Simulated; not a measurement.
Y2MgSe4: Electric field gradients

The cell is a Materials Project structure (computed, not necessarily an observed phase), atoms as given.

Space group I-42d (No. 122); a = 8.6072, c = 8.9390 Å.

| site | Wyckoff | site symmetry | x | y | z |
| --- | --- | --- | --- | --- | --- |
| Y | 8d | .2. | 0.1314 | 0.2500 | 0.6250 |
| Mg | 4a | -4.. | 0.0000 | 0.0000 | 0.0000 |
| Se | 16e | 1 | 0.0661 | 0.1958 | 0.3121 |

One atom of each set is listed; the run and its k-mesh use a cell of 14 atoms with edges of 7.55, 7.55, 7.55 Å.

Level of theory: DFT, PBE, plane waves and PAW (field gradients read without the response of the frozen cores, which leaves them typically 4 to 6 % off), scalar-relativistic, 420 eV cutoff, Γ-centred 5×5×5 k-points, Fermi–Dirac smearing 0.02 eV.

C_Q = eQV_zz/h, which is 24.18 MHz for Q = 1 b and V_zz = 10²¹ V/m²; η = (V_xx − V_yy)/V_zz.

Mg-25: I = 5/2, Q = 199.4 mb. Quadrupole moments are those of Pyykkö's year-2017 table.

```tsv
site	atoms	first shell	V_xx, V_yy, V_zz (10²¹ V/m²)	η	C_Q (MHz)
Y	4	8 Se at 2.83–3.28 Å	-3.22, -4.89, 8.11	0.21	–
Mg	2	4 Se at 2.74 Å; also 4 Se at 3.31 Å	-0.97, -0.97, 1.94	0.00	9.33
Se	8	2 Mg at 2.74–3.31 Å, 4 Y at 2.83–3.28 Å	1.52, 5.37, -6.88	0.56	–
```

An axis of threefold or higher order runs through Mg, so V_zz lies along it and η is zero.

Y, Se have no stable isotope with a ground-state quadrupole moment in the table, so no C_Q is given.

Without spin–orbit coupling (the program notes it for Y) the gradients can shift by some per cent, and by up to a factor of two, as the program warns.

Time and hardware: the run behind this (14 atoms in its input) took 71 s of wall time on one thread of Intel Xeon Platinum 8488C (Sapphire Rapids), with a peak memory of 0.92 GiB. Command: `dft run input.yaml --threads 1 --pin off --max-ram 3072MiB --backend cpu --events-out ev --progress --plain --runs-dir out`. The host was shared, and the program was a development build.
